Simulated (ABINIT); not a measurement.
The system is MgSe.

```
CELL_PARAMETERS angstrom
0.00000 2.96893 2.96893
2.96893 0.00000 2.96893
2.96893 2.96893 0.00000
ATOMIC_POSITIONS crystal
Se 0.75000 0.75000 0.75000
Mg 0.00000 0.00000 0.00000
```

The cell comes from a database or a generator and needn't be the stable form of this composition.

Base run:

* Program: ABINIT 10.8.3 (patched build)
* Functional: LDA
* Potentials or basis: JTH PAW LDA v2.0
* Cutoff: 517 eV
* k mesh: 8 × 8 × 8
* Occupations: fermi-dirac, width 0.05 eV
* Spin: no spin polarisation

Its results: band gap on the k mesh 2.40 eV, direct; pressure -1.7 GPa.

Task: The run is repeated on the same cell with these changes: functional from LDA to PBEsol; potentials or basis from JTH PAW LDA v2.0 to JTH PAW PBE v2.0. What comes out?

Result: Band gap on the k mesh 2.53 eV, direct; pressure -0.1 GPa.

Caveats: the PAW data sets were made with another functional, which shifts forces and pressure a little (some runs).

Wall time of the runs with 2 atoms in the input: LDA band structure, 52 s; PBEsol band structure, 63 s. They ran on one thread of Arm Neoverse V1. Launch command: `abinit run.abi > log 2>&1`. This isn't a like-for-like benchmark. The hosts were shared with other jobs.
